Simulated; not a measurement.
# TiW (Cmmm): equation of state

How stiff is TiW in PBEsol, and what volume does it want? The cell is scaled to several volumes.

Everything below comes from runs of the program. Logs are shortened: lines on timing, memory, paths and dates and some standing lists are left out, and cuts for length are marked.

## (1) The structure

It takes space group Cmmm (No. 65, orthorhombic). The conventional cell has a = 3.187 Å, b = 4.509 Å, c = 4.468 Å, α = 90.00°, β = 90.00°, γ = 90.00°. Around W (site symmetry mmm) lie 4 Ti at 2.74 Å and 4 W at 2.76 Å. Around Ti (site symmetry mmm) lie 4 W at 2.74 Å and 4 Ti at 2.76 Å.

The cell comes from a database or a generator and needn't be the stable form of this composition.

## (2) Equation of state, PBEsol

Potentials or basis: all-electron LAPW, scalar-relativistic.

This step only gathers the single runs of the series.

Results:

```
Equilibrium volume                        : 15.64 Å³/atom
Bulk modulus at fixed shape and positions : 209 GPa
Pressure derivative of the bulk modulus   : 3.8
```

Energy against volume, from the lowest point:
| volume (Å³/atom) | energy (meV/atom) |
| --- | --- |
| 15.092 | 12.82 |
| 15.413 | 1.81 |
| 15.734 | 0.00 |
| 16.055 | 6.54 |
| 16.376 | 20.65 |
| 16.697 | 41.64 |
| 17.018 | 68.86 |

Caveat: the cell was scaled at fixed shape and fractional positions, which overstates the stiffness of a crystal with free parameters, most of all of layers and chains.

Time and hardware: the PBEsol equation of state behind this (2 atoms in its input) took 6.4 min on one thread of Arm Neoverse V1. The host was shared, so the time is rough. The program was a development build.
